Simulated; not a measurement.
## CaAlSiHO5: 17O NMR of the central transition

Cell: a Materials Project structure (computed, not necessarily an observed phase).

```yaml
crystal:
  lattice:
    - [5.75152, 0.00000, 0.00000]
    - [0.00000, 7.11998, 0.00000]
    - [0.00000, 0.00000, 8.60503]
  atoms:
    - { symbol: Ca, position: [0.46970, 0.63631, 0.16436] }
    - { symbol: Ca, position: [0.96971, 0.86369, 0.83564] }
    - { symbol: Ca, position: [0.53029, 0.13631, 0.33564] }
    - { symbol: Ca, position: [0.03029, 0.36369, 0.66436] }
    - { symbol: Al, position: [0.24283, 0.23766, 0.00533] }
    - { symbol: Al, position: [0.74283, 0.26234, 0.99467] }
    - { symbol: Al, position: [0.25717, 0.76234, 0.50533] }
    - { symbol: Al, position: [0.75717, 0.73766, 0.49467] }
    - { symbol: Si, position: [0.98758, 0.37914, 0.31019] }
    - { symbol: Si, position: [0.01242, 0.87914, 0.18981] }
    - { symbol: Si, position: [0.48758, 0.12086, 0.68981] }
    - { symbol: Si, position: [0.51242, 0.62086, 0.81019] }
    - { symbol: H, position: [0.47994, 0.47716, 0.49307] }
    - { symbol: H, position: [0.97994, 0.02284, 0.50693] }
    - { symbol: H, position: [0.52006, 0.97716, 0.00693] }
    - { symbol: H, position: [0.02006, 0.52284, 0.99307] }
    - { symbol: O, position: [0.49440, 0.60444, 0.43579] }
    - { symbol: O, position: [0.99440, 0.89556, 0.56420] }
    - { symbol: O, position: [0.50560, 0.10444, 0.06420] }
    - { symbol: O, position: [0.00560, 0.39556, 0.93580] }
    - { symbol: O, position: [0.75832, 0.38643, 0.19291] }
    - { symbol: O, position: [0.25832, 0.11357, 0.80709] }
    - { symbol: O, position: [0.24168, 0.88643, 0.30709] }
    - { symbol: O, position: [0.74168, 0.61357, 0.69291] }
    - { symbol: O, position: [0.49130, 0.42999, 0.92880] }
    - { symbol: O, position: [0.99130, 0.07001, 0.07120] }
    - { symbol: O, position: [0.50870, 0.92999, 0.57120] }
    - { symbol: O, position: [0.00870, 0.57001, 0.42880] }
    - { symbol: O, position: [0.57219, 0.78885, 0.93294] }
    - { symbol: O, position: [0.07219, 0.71115, 0.06706] }
    - { symbol: O, position: [0.42781, 0.28885, 0.56706] }
    - { symbol: O, position: [0.92781, 0.21115, 0.43294] }
    - { symbol: O, position: [0.26778, 0.64862, 0.71070] }
    - { symbol: O, position: [0.76778, 0.85138, 0.28930] }
    - { symbol: O, position: [0.73222, 0.14862, 0.78930] }
    - { symbol: O, position: [0.23222, 0.35138, 0.21070] }
```

Sites (sets of like atoms) are named by element and the number of their first atom in this list.

All values are calculated (DFT, r2SCAN, plane waves and PAW, scalar-relativistic, 500 eV cutoff, Γ-centred 4×3×3 k-points, Fermi–Dirac smearing 0.02 eV), not measured.

17O has I = 5/2 and Q = -25.58 mb (Pyykkö 2018); at 7.05 T its Larmor frequency is ν₀ = 40.7 MHz. Only the quadrupole interaction is simulated: positions count from each site's isotropic chemical shift, and J coupling is left out, as are shift anisotropy and dipolar coupling, which fast spinning averages.

Problem. Give C_Q, η, the quadrupolar product P_Q = |C_Q|(1 + η²/3)^½, the second-order isotropic shift and the breadth of the pattern (fast magic-angle spinning) for each O site.

Solution. 

```
site                                                           first shell  C_Q (MHz)     η  P_Q (MHz)  δ_QIS (ppm)  breadth (kHz)
 O17               1 H at 1.03 Å, 2 Al at 1.85–1.87 Å; also 1 Ca at 2.35 Å      -4.94  0.66       5.28         -101           9.47
 O21  1 Si at 1.66 Å, 1 Al at 1.92 Å, angle 124°; also 2 Ca at 2.45–2.53 Å      -3.99  0.44       4.12        -61.4           5.79
 O25              1 Si at 1.70 Å, 2 Al at 1.96–2.09 Å; also 1 Ca at 2.51 Å      -4.19  0.80       4.61        -77.0           7.11
 O29               1 Si at 1.63 Å; also 1 H at 1.51 Å, 2 Ca at 2.34–2.49 Å      -3.50  0.21       3.53        -45.1           4.15
 O33  1 Si at 1.66 Å, 1 Al at 1.94 Å, angle 123°; also 2 Ca at 2.48–2.54 Å      -4.16  0.25       4.20        -63.9           5.92
```

δ_QIS = −(ν_Q²/30ν₀²)[I(I+1) − 3/4](1 + η²/3) × 10⁶ ppm with ν_Q = 3|C_Q|/[2I(2I−1)]; it falls as 1/B₀² in ppm, and the breadth as 1/B₀ in kHz.

At O17 V_zz points along its shortest bond, to H (within 10°). At O29 V_zz points along its bond to Si (within 1°).

At this cell the r2SCAN pressure is -6 GPa, so with r2SCAN the cell would shrink if it were relaxed. The entry's cell may itself be off. The largest force is 0.5 eV/Å, so the atoms aren't at the calculated equilibrium and relaxing them would move these values.

A run of the calculation behind this (36 atoms in its input) took 3.6 min of wall time on one thread of Arm Neoverse V1. The command was `dft run input.yaml --threads 1 --pin off --max-ram 2560MiB --backend cpu --events-out ev --progress --plain --runs-dir out`. The host was shared, and the program was a development build.
